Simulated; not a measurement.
La-139 nuclear quadrupole resonance in La3AgSnS7

Cell: a computed structure from the Materials Project (it need not be an observed phase), taken as it stands.

Space group P6_3 (No. 173); a = 10.4768, c = 6.0714 Å, γ = 120.00°.

| site | Wyckoff | site symmetry | x | y | z |
| --- | --- | --- | --- | --- | --- |
| La | 6c | 1 | 0.3588 | 0.2269 | 0.5819 |
| Ag | 2a | 3.. | 0.0000 | 0.0000 | 0.5025 |
| Sn | 2b | 3.. | 0.6667 | 0.3333 | 0.1575 |
| S11 | 6c | 1 | 0.1664 | 0.8987 | 0.5552 |
| S17 | 6c | 1 | 0.0937 | 0.5778 | 0.8278 |
| S23 | 2b | 3.. | 0.6667 | 0.3333 | 0.7657 |

One atom of each set is listed.

All values are calculated (DFT, r2SCAN, plane waves and PAW, scalar-relativistic, 500 eV cutoff, Γ-centred 3×3×5 k-points, Fermi–Dirac smearing 0.02 eV), not measured.

La-139: I = 7/2, Q = 206.0 mb (year-2017 value). Static lattice, zero field.

(1) Predict the zero-field La-139 lines of each site.

Answers

(1) For I = 7/2 and η = 0 the lines are |C_Q|/14 times 1, 2 and 3; η shifts the lowest up most.

```json
{"site": "La", "atoms": "6", "V_zz (10²¹ V/m²)": "6.57", "C_Q (MHz)": "32.7", "η": "0.95", "line frequencies (MHz)": "4.36, 6.01, 6.34"}
```

The largest force is 0.3 eV/Å, so the atoms aren't at the calculated equilibrium and relaxing them would move these values. Without spin–orbit coupling (the program notes it for La) the gradients can shift by some per cent, and by up to a factor of two, as the program warns.

Cost: the run behind this (24 atoms in its input) took 4.9 min of wall time on one thread of Arm Neoverse V1. The command was `dft run input.yaml --threads 1 --pin off --max-ram 2560MiB --backend cpu --events-out ev --progress --plain --runs-dir out`. The host was shared, so the time is rough. The program was a development build.
